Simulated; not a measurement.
A run of the program is set up as follows.

File input.yaml:

```yaml
crystal:
  lattice:
    - [5.0975180767, 0.0, 0.0]
    - [0.0, 5.0975180767, 0.0]
    - [0.0, 0.0, 5.0975180767]
  atoms:
    - { symbol: La, position: [0.5, 0.0, 0.5] }
    - { symbol: La, position: [0.0, 0.5, 0.5] }
    - { symbol: La, position: [0.5, 0.5, 0.0] }
    - { symbol: Al, position: [0.0, 0.0, 0.0] }
    - { symbol: "N", position: [0.5, 0.5, 0.5] }
hamiltonian:
  xc: pbesol
  pseudopotentials: { kind: paw }
kpoints:
  mp_grid: { grid: [5, 5, 5] }
scf:
  occupations: { method: fermi_dirac, width: 0.05 }
  n_extra_bands: 12
output:
  forces: true
  stress: true
  eigenvalues: true
  dos: { projected: true, de: 0.05, nscf_kmesh: { grid: [8, 8, 8] } }
  write_density: true
  write_potential: true
  elf: true
  volumetric_format: npy
```

Potentials or basis: built-in PAW.

The run is started by

```sh
$ dft run input.yaml --threads 2 --pin off --max-ram 5632MiB --backend cpu --events-out ev --progress --plain --runs-dir out
```

(1) Predict the band gap on the k mesh.

(2) Estimate the pressure.

(3) What does it give for the density of states at the Fermi level?

Results:

(1) none (metal or under the smearing width).

(2) -2.6 GPa.

(3) 2.32 states/eV per cell.

Caveat: the PAW data sets come from PBE, with cores solved anew for the run's functional, which leaves a small shift of forces and pressure; the density of states is complete only up to the lowest level of the last band computed.

The run behind this (5 atoms in its input) took 2.5 s of wall time on 2 threads of Intel Xeon 6975P-C (Granite Rapids), with a peak memory of 0.46 GiB. The host was shared, and the program was a development build.
